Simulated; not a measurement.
Simulated. Plane-wave DFT: natural occupations of the f shells on orthogonalised atomic orbitals at the end of the run, rising, by spin; atoms or cell relaxed as the task says.

```
cell
1.0
    -4.2536   -4.2536   -4.2536
    -4.2536    4.2536    4.2536
     4.2536    4.2536   -4.2536
Tm Mg O
1 15 16
Direct
  0.9980 0.7489 0.2483
  0.7458 0.7497 0.5028
  0.4994 0.7497 0.7495
  0.9994 0.2497 0.7495
  0.9994 0.0032 0.9962
  0.7460 0.0030 0.2495
  0.5061 0.0030 0.5029
  0.2529 0.0032 0.7564
  0.2529 0.7497 0.9962
  0.9994 0.4962 0.5028
  0.7459 0.4962 0.7427
  0.7460 0.2430 0.9962
  0.4994 0.2497 0.2495
  0.2527 0.2564 0.5029
  0.4927 0.4963 0.9962
  0.2527 0.4963 0.2495
  0.2675 0.0148 0.2508
  0.9977 0.0153 0.5140
  0.7494 0.9997 0.7495
  0.2494 0.4997 0.7495
  0.2493 0.2496 0.9995
  0.9994 0.2497 0.2495
  0.7494 0.2497 0.4995
  0.4994 0.2497 0.7495
  0.4994 0.9997 0.9995
  0.2646 0.7494 0.5142
  0.9994 0.7497 0.7495
  0.9984 0.4842 0.9833
  0.7307 0.4825 0.2482
  0.4994 0.4997 0.4995
  0.7326 0.7494 0.9832
  0.4994 0.7497 0.2495
```

Starting moments (μB): Tm 2; others 0.

- cell charge: 1 e
- spin: collinear
- scf start: searched state
- lower state search: off
- functional: PBE
- wave cutoff: 420 eV
- k mesh: 2, 2, 2
- k shift: 0.5, 0.5, 0.5 mesh steps
- gaussian smearing: 0.02 eV
- task: relax atoms

```json
{"hubbard element": "Tm", "hubbard shell": "f", "hubbard u eff (eV)": "7"}
```

Results:

| shell atom | shell element | shell spin | shell occupation 1 (e) | shell occupation 2 (e) | shell occupation 3 (e) | shell occupation 4 (e) | shell occupation 5 (e) | shell occupation 6 (e) | shell occupation 7 (e) |
| --- | --- | --- | --- | --- | --- | --- | --- | --- | --- |
| 1 | Tm | up | 1 | 1 | 1 | 1 | 1 | 1 | 1 |
| 1 | Tm | down | 0.02 | 0.02 | 1 | 1 | 1 | 1 | 1 |

Caveats: open f or d shells may hold a state above the lowest; the supercell is small; a known weakness of the program can leave open 4f or 5f shells on a higher state.

Timing: 5 timed runs behind this took 0.65 to 53 s of wall time each (median 2.9 s), on 8 threads of Arm Neoverse V1. Among them: PBE cell relaxation (2 atoms), 1.9 s; PBE single point (32 atoms), 2.9 s; PBE phonon run, 4.5 s; PBE+U relaxation (32 atoms), 53 s. Launch command: `dft run input.yaml --threads 8 --pin off --max-ram 14336MiB --backend cpu --events-out ev --progress --plain --runs-dir out`. The times give a sense of scale, and aren't a controlled comparison. The hosts were shared with other jobs. The program was a development build.
